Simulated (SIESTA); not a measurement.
## SnAs under changes of volume

One of the cells (23.377 Å³/atom); the others are scaled copies at fixed shape and fractional positions:

```
Sn As
1.0
     0.00000    2.85931    2.85931
     2.85931    0.00000    2.85931
     2.85931    2.85931    0.00000
Sn As
1 1
Direct
  0.00000 0.00000 0.00000
  0.50000 0.50000 0.50000
```

| Item | Value |
| --- | --- |
| Program | SIESTA 5.4.2 |
| Functional | PBE |
| Potentials or basis | PseudoDojo 0.4 standard (PBE files) |
| Basis | DZP (energy shift 0.002 Ry) |
| Grid cutoff | 500 Ry |
| Energy shift | 0.002 Ry |
| k mesh | 8 × 8 × 8 |
| Occupations | fermi-dirac, width 0.05 eV |
| Spin | no spin polarisation |

| volume (Å³/atom) | energy over the lowest point (meV/atom) | pressure (GPa) |
| --- | --- | --- |
| 21.543 | 138.90 | 14.2 |
| 22.002 | ? | ? |
| 22.460 | 70.68 | 9.8 |
| 23.377 | 25.49 | 6.0 |
| 23.835 | 10.69 | 4.4 |
| 24.294 | 0.00 | 3.0 |

Problem. What does the run at 22.002 Å³/atom give?

Solution. Energy over the lowest point 101.65 meV/atom; pressure 11.9 GPa.

Worked out: A Birch-Murnaghan fit of order 3 (a polynomial in V^(-2/3)) to the other rows has no minimum within the range. It gives 101.59 meV/atom at 22.002 Å³/atom, against the run's 101.65, and -dE/dV = 11.9 GPa, against 11.9.

Energies are extrapolated to zero smearing.

Caveats: semicore shells carry a single zeta, which can move pressures by several GPa and volumes by a few percent; the basis of atomic orbitals isn't converged, which shifts pressures, moduli and gaps.

Timing: 6 timed runs behind this (PBE single point; inputs of 2 atoms) needed 41 to 49 s of wall time each (median 45 s), on one thread of Arm Neoverse V1. Launch command of the longest: `siesta SnAs.fdf > SnAs.out 2>&1`. The hosts were shared with other jobs, which can slow a run.
